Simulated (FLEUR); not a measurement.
# Te2Pd (Merenskyite) (P-3m1) in FLEUR: further runs

One crystal, Te2Pd (Merenskyite), is run at these levels: PBEsol, Wu-Cohen GGA; tasks: band structure, equation of state.

Everything below comes from runs of FLEUR MaX-R8.1 (later development tree). Logs are shortened: lines on timing, memory, paths and dates and some standing lists are left out, and cuts for length are marked.

**1. The structure**

It takes space group P-3m1 (No. 164, trigonal). Conventional cell: a = 4.037 Å, b = 4.037 Å, c = 5.126 Å, α = 90.00°, β = 90.00°, γ = 120.00°. Around Te (site symmetry 3m) lie 3 Pd at 2.66 Å. Around Pd (site symmetry -3m) lie 6 Te at 2.66 Å.

**2. Band structure, PBEsol, spin-orbit coupling, no magnetisation**

inp.xml reads:

```xml
<?xml version="1.0" encoding="UTF-8" standalone="no"?>
<fleurInput fleurInputVersion="0.39">
   <comment>
      Te2Pd                                                                                               
   </comment>
   <calculationSetup>
      <cutoffs Kmax="4.43" Gmax="13.7" GmaxXC="13.7" numbands="150"/>
      <scfLoop itmax="60" minDistance="0.00001" maxIterBroyd="15" imix="Anderson" alpha="0.05" precondParam="0.0" spinf="2.0" sdNocoIR="T"/>
      <coreElectrons ctail="T" frcor="F" kcrel="0" coretail_lmax="0"/>
      <xcFunctional name="PBEs" relativisticCorrections="F"/>
      <magnetism jspins="1"/>
      <soc l_soc="T" theta="0.0" phi="0.0" spav="F"/>
      <expertModes spex="0" secvar="F"/>
      <geometryOptimization l_f="F" forcealpha="1.0" forcemix="BFGS" epsdisp="0.00001" epsforce="0.00001"/>
      <ldaU l_linMix="F" mixParam="0.05" spinf="1.0"/>
   </calculationSetup>
   <cell>
      <bzIntegration valenceElectrons="62.0" mode="hist" fermiSmearingEnergy="0.00183747">
         <kPointListSelection listName="default-1"/>
         <!-- k-points included here -->
         <xi:include xmlns:xi="http://www.w3.org/2001/XInclude" href="kpts.xml"> </xi:include>
      </bzIntegration>
      <!-- symmetry operations included here -->
      <xi:include xmlns:xi="http://www.w3.org/2001/XInclude" href="sym.xml"> </xi:include>
      <bulkLattice scale="1.0">
         <bravaisMatrix>
            <row-1>    7.6278795019479002     0.0000000000000000     0.0000000000000000</row-1>
[... 35 lines left out ...]
         <lo type="SCLO" l="1" n="4" eDeriv="0"/>
         <lo type="SCLO" l="1" n="4" eDeriv="1"/>
         <lo type="SCLO" l="2" n="4" eDeriv="2"/>
         <lo type="SCLO" l="3" n="4" eDeriv="2"/>
      </species>
   </atomSpecies>
   <atomGroups>
      <atomGroup species="Tellurium (Te)">
         <relPos label="                   1">-1.000/3.000 1.000/3.000 -1.000/4.000</relPos>
         <relPos label="                   2">1.000/3.000 -1.000/3.000 1.000/4.000</relPos>
         <force calculate="T" relaxXYZ="TTT"/>
      </atomGroup>
      <atomGroup species="Palladium (Pd)">
         <relPos label="                   3">.0000000000 .0000000000 .0000000000</relPos>
         <force calculate="T" relaxXYZ="TTT"/>
      </atomGroup>
   </atomGroups>
   <output dos="F" band="F" slice="F">
      <checks vchk="F" cdinf="F"/>
      <bandDOS minEnergy="-.5*Htr" maxEnergy="0.5*Htr" sigma="0.015" storeEVData="T"/>
      <vacuumDOS vacdos="F" integ="F" star="F" nstars="0" locx1="0.0" locy1="0.0" locx2="0.0" locy2="0.0" nstm="0" tworkf="0.0"/>
      <unfoldingBand unfoldBand="F" supercellX="1" supercellY="1" supercellZ="1"/>
      <plotting iplot="0" polar="F">
         <plot TwoD="T" vec1="  1.0  0.0  0.0" vec2="  0.0  1.0  0.0" vec3="  0.0  0.0  1.0" zero="  0.0  0.0  0.0" file="plot"/>
      </plotting>
      <chargeDensitySlicing numkpt="0" minEigenval="0.0" maxEigenval="0.0" nnne="0" pallst="F"/>
      <specialOutput eonly="F"/>
      <moessbauerParams electricFieldGradient="T" isomerShift="T" coreHyperfine="T" valenceHyperfine="T"/>
      <magneticCircularDichroism mcd="F" energyLo="-10.0" energyUp="0.0"/>
   </output>
  <!-- We include the file relax.xml here to enable relaxations (see documentation) -->
  <xi:include xmlns:xi="http://www.w3.org/2001/XInclude" href="relax.xml"> <xi:fallback/> </xi:include>
</fleurInput>
```

crystal.txt reads:

```
Te2Pd
&input cartesian=F /
4.0365000000  0.0000000000  0.0000000000
-2.0182500000  3.4957115424  0.0000000000
0.0000000000  0.0000000000  5.1262000000
1.8897261246
1.0 1.0 1.0

3
52 0.6666666667  0.3333333333  0.7500000000
52 0.3333333333  0.6666666667  0.2500000000
46 0.0000000000  0.0000000000  0.0000000000

&soc 0.0 0.0 /
&kpt div1=6 div2=6 div3=4 gamma=T /
```

inp.xml (bands) reads:

```
<?xml version="1.0" encoding="UTF-8" standalone="no"?>
<fleurInput fleurInputVersion="0.39">
   <comment>
      Te2Pd                                                                                               
   </comment>
   <calculationSetup>
      <cutoffs Kmax="4.43" Gmax="13.7" GmaxXC="13.7" numbands="150"/>
      <scfLoop itmax="60" minDistance="0.00001" maxIterBroyd="15" imix="Anderson" alpha="0.05" precondParam="0.0" spinf="2.0" sdNocoIR="T"/>
      <coreElectrons ctail="T" frcor="F" kcrel="0" coretail_lmax="0"/>
      <xcFunctional name="PBEs" relativisticCorrections="F"/>
      <magnetism jspins="1"/>
      <soc l_soc="T" theta="0.0" phi="0.0" spav="F"/>
      <expertModes spex="0" secvar="F"/>
      <geometryOptimization l_f="F" forcealpha="1.0" forcemix="BFGS" epsdisp="0.00001" epsforce="0.00001"/>
      <ldaU l_linMix="F" mixParam="0.05" spinf="1.0"/>
   </calculationSetup>
   <cell>
      <bzIntegration valenceElectrons="62.0" mode="hist" fermiSmearingEnergy="0.00183747">
         <kPointListSelection listName="path-1"/>
         <!-- k-points included here -->
         <xi:include xmlns:xi="http://www.w3.org/2001/XInclude" href="kpts.xml"> </xi:include>
      </bzIntegration>
      <!-- symmetry operations included here -->
      <xi:include xmlns:xi="http://www.w3.org/2001/XInclude" href="sym.xml"> </xi:include>
      <bulkLattice scale="1.0">
         <bravaisMatrix>
[... 36 lines left out ...]
         <lo type="SCLO" l="1" n="4" eDeriv="0"/>
         <lo type="SCLO" l="1" n="4" eDeriv="1"/>
         <lo type="SCLO" l="2" n="4" eDeriv="2"/>
         <lo type="SCLO" l="3" n="4" eDeriv="2"/>
      </species>
   </atomSpecies>
   <atomGroups>
      <atomGroup species="Tellurium (Te)">
         <relPos label="                   1">-1.000/3.000 1.000/3.000 -1.000/4.000</relPos>
         <relPos label="                   2">1.000/3.000 -1.000/3.000 1.000/4.000</relPos>
         <force calculate="T" relaxXYZ="TTT"/>
      </atomGroup>
      <atomGroup species="Palladium (Pd)">
         <relPos label="                   3">.0000000000 .0000000000 .0000000000</relPos>
         <force calculate="T" relaxXYZ="TTT"/>
      </atomGroup>
   </atomGroups>
   <output dos="F" band="T" slice="F">
      <checks vchk="F" cdinf="F"/>
      <bandDOS minEnergy="-.5*Htr" maxEnergy="0.5*Htr" sigma="0.015" storeEVData="T"/>
      <vacuumDOS vacdos="F" integ="F" star="F" nstars="0" locx1="0.0" locy1="0.0" locx2="0.0" locy2="0.0" nstm="0" tworkf="0.0"/>
      <unfoldingBand unfoldBand="F" supercellX="1" supercellY="1" supercellZ="1"/>
      <plotting iplot="0" polar="F">
         <plot TwoD="T" vec1="  1.0  0.0  0.0" vec2="  0.0  1.0  0.0" vec3="  0.0  0.0  1.0" zero="  0.0  0.0  0.0" file="plot"/>
      </plotting>
      <chargeDensitySlicing numkpt="0" minEigenval="0.0" maxEigenval="0.0" nnne="0" pallst="F"/>
      <specialOutput eonly="F"/>
      <moessbauerParams electricFieldGradient="T" isomerShift="T" coreHyperfine="T" valenceHyperfine="T"/>
      <magneticCircularDichroism mcd="F" energyLo="-10.0" energyUp="0.0"/>
   </output>
  <!-- We include the file relax.xml here to enable relaxations (see documentation) -->
  <xi:include xmlns:xi="http://www.w3.org/2001/XInclude" href="relax.xml"> <xi:fallback/> </xi:include>
</fleurInput>
```

Potentials or basis: all-electron, FLAPW.

Started as:

```sh
$ inpgen -f crystal.txt -profile fastHighL
$ # inp.xml edited to the form shown
$ fleur_MPI
$ fleur_MPI   # second run, on inp.xml (bands)
```

Output:

```text
Welcome to FLEUR        (www.flapw.de)
      MaX-Release 8.1          (www.max-centre.eu)

 ========== k-point set info ==========
 Selected k-point list: default-1
 k-point list type: mesh
 6 x 6 x 4
 Number of k points: 30

 ------------Calculation Setup---------------------------
 Number of MPI-tasks      :            1
 Number of PE/node        :            1
 Number of OMP-threads    :            1
 Most efficient MPI parallelization for:
           1           2           3           5           6          10          15          30
 Additional eigenvalue parallelization possible
 Number of basis functions:          871
 Approximate size of matrices (H+S) per k-point:         0.011 GB
 --------------------------------------------------------
 Iteration:     1   Distance:       9.26740541 me/bohr^3
 Iteration:     2   Distance:       8.15858353 me/bohr^3
 Iteration:     3   Distance:       4.53875737 me/bohr^3
 Iteration:     4   Distance:       2.28794974 me/bohr^3
 Iteration:     5   Distance:       2.24640070 me/bohr^3
 Iteration:     6   Distance:       0.43626731 me/bohr^3
 Iteration:     7   Distance:       0.64251347 me/bohr^3
 Iteration:     8   Distance:       0.08567760 me/bohr^3
 Iteration:     9   Distance:       0.03549543 me/bohr^3
 Iteration:    10   Distance:       0.02088792 me/bohr^3
 Iteration:    11   Distance:       0.00732283 me/bohr^3
 Iteration:    12   Distance:       0.00510582 me/bohr^3
 Iteration:    13   Distance:       0.00045130 me/bohr^3
 Iteration:    14   Distance:       0.00006663 me/bohr^3
 Iteration:    15   Distance:       0.00005599 me/bohr^3
 Iteration:    16   Distance:       0.00004502 me/bohr^3
 Iteration:    17   Distance:       0.00002623 me/bohr^3
 Iteration:    18   Distance:       0.00000577 me/bohr^3

 ********************************************************************
 Run finished successfully
 Stop message:
   all done
 ********************************************************************
```

It took 7.3 min on 1 thread of Arm Neoverse V2, shared host; peak memory 0.21 GiB.

Results:

```
Free energy                                           : -507018.7323 eV
Band gap along the path                               : none (metal or under the smearing width)
Valence electrons inside the program's atomic spheres : Te 18.68; Pd 16.87 (radii Te 2.21, Pd 2.45 bohr)
```

Levels at the corners of the path, in eV from the Fermi level:
| point | band 60 | band 61 | band 62 | band 63 | band 64 | band 65 |
| --- | --- | --- | --- | --- | --- | --- |
| Γ | 0.05 | 0.63 | 0.63 | 0.93 | 0.93 | 1.77 |
| M | -2.95 | -2.56 | -2.56 | 0.05 | 0.05 | 2.30 |
| K | -1.97 | -1.65 | -1.65 | -0.49 | -0.49 | -0.39 |
| Γ | 0.05 | 0.63 | 0.63 | 0.93 | 0.93 | 1.77 |
| A | -0.99 | -0.60 | -0.60 | 1.61 | 1.61 | 1.99 |
| L | -2.42 | -0.43 | -0.43 | 0.29 | 0.29 | 1.21 |
| H | -2.79 | -2.74 | -2.74 | 2.21 | 2.21 | 2.50 |
| A | -0.99 | -0.60 | -0.60 | 1.61 | 1.61 | 1.99 |
| L | -2.42 | -0.43 | -0.43 | 0.29 | 0.29 | 1.21 |
| M | -2.95 | -2.56 | -2.56 | 0.05 | 0.05 | 2.30 |
| K | -1.97 | -1.65 | -1.65 | -0.49 | -0.49 | -0.39 |
| H | -2.79 | -2.74 | -2.74 | 2.21 | 2.21 | 2.50 |

Core levels (eV from the Fermi level):
```csv
atom,levels
1 Te,"1s1/2 -31587.6, 2s1/2 -4839.4, 2p1/2 -4534.6, 2p3/2 -4260.3, 3s1/2 -959.7, 3p1/2 -834.3, 3p3/2 -783.2, 4s1/2 -159.9, 3d3/2 -561.8, 3d5/2 -551.1"
2 Te,"1s1/2 -31587.6, 2s1/2 -4839.4, 2p1/2 -4534.6, 2p3/2 -4260.3, 3s1/2 -959.7, 3p1/2 -834.3, 3p3/2 -783.2, 4s1/2 -159.9, 3d3/2 -561.8, 3d5/2 -551.1"
3 Pd,"1s1/2 -24139.4, 2s1/2 -3524.3, 2p1/2 -3269.5, 2p3/2 -3110.2, 3s1/2 -635.5, 3p1/2 -535.0, 3p3/2 -507.2, 3d3/2 -329.0, 3d5/2 -323.5"
```

Caveat: spin-orbit coupling is added in second variation on a limited number of bands.

**3. Band structure, Wu-Cohen GGA**

Changes to inp.xml since step 2:

```diff
@@ -6,8 +6,8 @@
    <calculationSetup>
-      <cutoffs Kmax="4.43" Gmax="13.7" GmaxXC="13.7" numbands="150"/>
+      <cutoffs Kmax="4.43" Gmax="13.7" GmaxXC="13.7" numbands="0"/>
       <scfLoop itmax="60" minDistance="0.00001" maxIterBroyd="15" imix="Anderson" alpha="0.05" precondParam="0.0" spinf="2.0" sdNocoIR="T"/>
       <coreElectrons ctail="T" frcor="F" kcrel="0" coretail_lmax="0"/>
-      <xcFunctional name="PBEs" relativisticCorrections="F"/>
+      <xcFunctional name="wc" relativisticCorrections="F"/>
       <magnetism jspins="1"/>
-      <soc l_soc="T" theta="0.0" phi="0.0" spav="F"/>
+      <soc l_soc="F" theta="0.0" phi="0.0" spav="F"/>
       <expertModes spex="0" secvar="F"/>
```

Changes to crystal.txt since step 2:

```diff
@@ -13,3 +13,2 @@
 
-&soc 0.0 0.0 /
-&kpt div1=6 div2=6 div3=4 gamma=T /
+&kpt div1=8 div2=8 div3=5 gamma=T /
```

Changes to inp.xml (bands) since step 2:

```diff
@@ -6,8 +6,8 @@
    <calculationSetup>
-      <cutoffs Kmax="4.43" Gmax="13.7" GmaxXC="13.7" numbands="150"/>
+      <cutoffs Kmax="4.43" Gmax="13.7" GmaxXC="13.7" numbands="0"/>
       <scfLoop itmax="60" minDistance="0.00001" maxIterBroyd="15" imix="Anderson" alpha="0.05" precondParam="0.0" spinf="2.0" sdNocoIR="T"/>
       <coreElectrons ctail="T" frcor="F" kcrel="0" coretail_lmax="0"/>
-      <xcFunctional name="PBEs" relativisticCorrections="F"/>
+      <xcFunctional name="wc" relativisticCorrections="F"/>
       <magnetism jspins="1"/>
-      <soc l_soc="T" theta="0.0" phi="0.0" spav="F"/>
+      <soc l_soc="F" theta="0.0" phi="0.0" spav="F"/>
       <expertModes spex="0" secvar="F"/>
```

Potentials or basis: all-electron, FLAPW.

Started as:

```sh
$ inpgen -f crystal.txt -profile fastHighL
$ # inp.xml edited to the form shown
$ fleur_MPI
$ fleur_MPI   # second run, on inp.xml (bands)
```

It took 3.5 min on 1 thread of Arm Neoverse V1, shared host; peak memory 0.09 GiB.

Results (log left out):

```yaml
Free_energy: -507181.6770 eV
Band_gap_along_the_path: none (metal or under the smearing width)
Valence_electrons_inside_the_program's_atomic_spheres: Te 18.69; Pd 16.87 (radii Te 2.21, Pd 2.45 bohr)
```

Levels at the corners of the path, in eV from the Fermi level:
| point | band 28 | band 29 | band 30 | band 31 | band 32 | band 33 | band 34 | band 35 |
| --- | --- | --- | --- | --- | --- | --- | --- | --- |
| Γ | -2.41 | -0.22 | -0.22 | 0.84 | 0.84 | 1.74 | 2.92 | 5.12 |
| M | -3.41 | -3.27 | -3.02 | -2.53 | 0.12 | 2.37 | 3.68 | 5.81 |
| K | -3.58 | -1.88 | -1.88 | -1.64 | -0.38 | -0.38 | 3.87 | 6.64 |
| Γ | -2.41 | -0.22 | -0.22 | 0.84 | 0.84 | 1.74 | 2.92 | 5.12 |
| A | -1.93 | -0.92 | -0.86 | -0.86 | 1.85 | 1.85 | 4.49 | 5.34 |
| L | -3.41 | -3.06 | -2.30 | -0.39 | 0.39 | 1.24 | 4.68 | 5.12 |
| H | -3.75 | -3.44 | -2.75 | -2.75 | 2.42 | 2.42 | 7.14 | 7.23 |
| A | -1.93 | -0.92 | -0.86 | -0.86 | 1.85 | 1.85 | 4.49 | 5.34 |
| L | -3.41 | -3.06 | -2.30 | -0.39 | 0.39 | 1.24 | 4.68 | 5.12 |
| M | -3.41 | -3.27 | -3.02 | -2.53 | 0.12 | 2.37 | 3.68 | 5.81 |
| K | -3.58 | -1.88 | -1.88 | -1.64 | -0.38 | -0.38 | 3.87 | 6.64 |
| H | -3.75 | -3.44 | -2.75 | -2.75 | 2.42 | 2.42 | 7.14 | 7.23 |

Core levels (eV from the Fermi level):
```tsv
atom	levels
1 Te	1s1/2 -31599.4, 2s1/2 -4840.8, 2p1/2 -4536.0, 2p3/2 -4261.5, 3s1/2 -959.9, 3p1/2 -834.5, 3p3/2 -783.3, 4s1/2 -159.9, 3d3/2 -561.8, 3d5/2 -551.1
2 Te	1s1/2 -31599.4, 2s1/2 -4840.8, 2p1/2 -4536.0, 2p3/2 -4261.5, 3s1/2 -959.9, 3p1/2 -834.5, 3p3/2 -783.3, 4s1/2 -159.9, 3d3/2 -561.8, 3d5/2 -551.1
3 Pd	1s1/2 -24149.5, 2s1/2 -3525.4, 2p1/2 -3270.8, 2p3/2 -3111.3, 3s1/2 -635.7, 3p1/2 -535.1, 3p3/2 -507.4, 3d3/2 -329.1, 3d5/2 -323.5
```

Caveat: spin-orbit coupling is left out, which moves the levels of the heavy elements.

**4. Equation of state, Wu-Cohen GGA, 22.66 Å³/atom (volume scaled by 0.94)**

Changes to inp.xml since step 3:

```diff
@@ -6,3 +6,3 @@
    <calculationSetup>
-      <cutoffs Kmax="4.43" Gmax="13.7" GmaxXC="13.7" numbands="0"/>
+      <cutoffs Kmax="4.58" Gmax="14.2" GmaxXC="14.2" numbands="0"/>
       <scfLoop itmax="60" minDistance="0.00001" maxIterBroyd="15" imix="Anderson" alpha="0.05" precondParam="0.0" spinf="2.0" sdNocoIR="T"/>
@@ -24,3 +24,3 @@
       <xi:include xmlns:xi="http://www.w3.org/2001/XInclude" href="sym.xml"> </xi:include>
-      <bulkLattice scale="1.0">
+      <bulkLattice scale="0.9795861087">
          <bravaisMatrix>
@@ -34,3 +34,3 @@
       <species name="Tellurium (Te)" element="Te" atomicNumber="52">
-         <mtSphere radius="2.21" gridPoints="731" logIncrement="0.018"/>
+         <mtSphere radius="2.14" gridPoints="731" logIncrement="0.018"/>
          <atomicCutoffs lmax="9" lnonsphr="7"/>
@@ -51,3 +51,3 @@
       <species name="Palladium (Pd)" element="Pd" atomicNumber="46">
-         <mtSphere radius="2.45" gridPoints="811" logIncrement="0.016"/>
+         <mtSphere radius="2.38" gridPoints="811" logIncrement="0.016"/>
          <atomicCutoffs lmax="10" lnonsphr="8"/>
```

Potentials or basis: all-electron, FLAPW.

Started as:

```sh
$ inpgen -f crystal.txt -profile fastHighL
$ # inp.xml edited to the form shown
$ fleur_MPI
```

Output:

```text
Welcome to FLEUR        (www.flapw.de)
      MaX-Release 8.1          (www.max-centre.eu)

 ========== k-point set info ==========
 Selected k-point list: default-1
 k-point list type: mesh
 8 x 8 x 5
 Number of k points: 40

 ------------Calculation Setup---------------------------
 Number of MPI-tasks      :            1
 Number of PE/node        :            1
 Number of OMP-threads    :            1
 Most efficient MPI parallelization for:
           1           2           4           5           8          10          20          40
 Additional eigenvalue parallelization possible
 Number of basis functions:          914
 Approximate size of matrices (H+S) per k-point:         0.012 GB
 --------------------------------------------------------
 Iteration:     1   Distance:       9.62283515 me/bohr^3
 Iteration:     2   Distance:       8.44868758 me/bohr^3
 Iteration:     3   Distance:       4.71389555 me/bohr^3
 Iteration:     4   Distance:       2.24166303 me/bohr^3
 Iteration:     5   Distance:       2.05340093 me/bohr^3
 Iteration:     6   Distance:       0.44354093 me/bohr^3
 Iteration:     7   Distance:       0.48835705 me/bohr^3
 Iteration:     8   Distance:       0.08947979 me/bohr^3
 Iteration:     9   Distance:       0.02850906 me/bohr^3
 Iteration:    10   Distance:       0.01692806 me/bohr^3
 Iteration:    11   Distance:       0.00627574 me/bohr^3
 Iteration:    12   Distance:       0.00253245 me/bohr^3
 Iteration:    13   Distance:       0.00045900 me/bohr^3
 Iteration:    14   Distance:       0.00006886 me/bohr^3
 Iteration:    15   Distance:       0.00007191 me/bohr^3
 Iteration:    16   Distance:       0.00005844 me/bohr^3
 Iteration:    17   Distance:       0.00003037 me/bohr^3
 Iteration:    18   Distance:       0.00001136 me/bohr^3
 Iteration:    19   Distance:       0.00000232 me/bohr^3

 ********************************************************************
 Run finished successfully
 Stop message:
   all done
 ********************************************************************
```

out.xml (last iteration):

```text
<iteration numberForCurrentRun="   19" overallNumber="   19">
         <energyParameters units="Htr">
            <atomicEP atomType="1" spin="1" branch="5s" branchLowest="-5.49" branchHighest="1.27" value="-0.1773768280"/>
            <atomicEP atomType="1" spin="1" branch="5p" branchLowest="-3.65" branchHighest="2.15" value="0.0398288944"/>
            <atomicEP atomType="1" spin="1" branch="5d" branchLowest="-0.92" branchHighest="3.64" value="0.2321188520"/>
            <atomicEP atomType="1" spin="1" branch="4f" branchLowest="-9.99" branchHighest="1.97" value="0.3833133845"/>
[... 146 lines left out ...]
            </atomTypeDependentContributions>
            <tkbTimesEntropy value="0.0005573552"/>
            <freeEnergy value="-18638.5762459043"/>
            <extrapolationTo0K value="-18638.5759672267"/>
         </totalEnergy>
         <densityConvergence units="me/bohr^3">
            <chargeDensity spin="1" distance="0.0000023210"/>
         </densityConvergence>
      </iteration>
```

Wall time 3.8 min (1 thread of Arm Neoverse V1, shared host); peak memory 0.1 GiB.

Results:

* Free energy: -507181.4973 eV
* Band gap on the k mesh: none (metal or under the smearing width)
* Valence electrons inside the program's atomic spheres: Te 18.46; Pd 16.73 (radii Te 2.14, Pd 2.38 bohr)

**5. Equation of state, Wu-Cohen GGA, 23.15 Å³/atom (volume scaled by 0.96)**

Changes to inp.xml since step 4:

```diff
@@ -24,3 +24,3 @@
       <xi:include xmlns:xi="http://www.w3.org/2001/XInclude" href="sym.xml"> </xi:include>
-      <bulkLattice scale="0.9795861087">
+      <bulkLattice scale="0.9864848297">
          <bravaisMatrix>
```

Started as:

```sh
$ inpgen -f crystal.txt -profile fastHighL
$ # inp.xml edited to the form shown
$ fleur_MPI
```

It took 3.9 min on 1 thread of Arm Neoverse V1, shared host; peak memory 0.1 GiB.

It converged, with:

```yaml
Free_energy: -507181.5798 eV
Band_gap_on_the_k_mesh: none (metal or under the smearing width)
Valence_electrons_inside_the_program's_atomic_spheres: Te 18.45; Pd 16.70 (radii Te 2.14, Pd 2.38 bohr)
```

(Continued in part 2 of 2.)
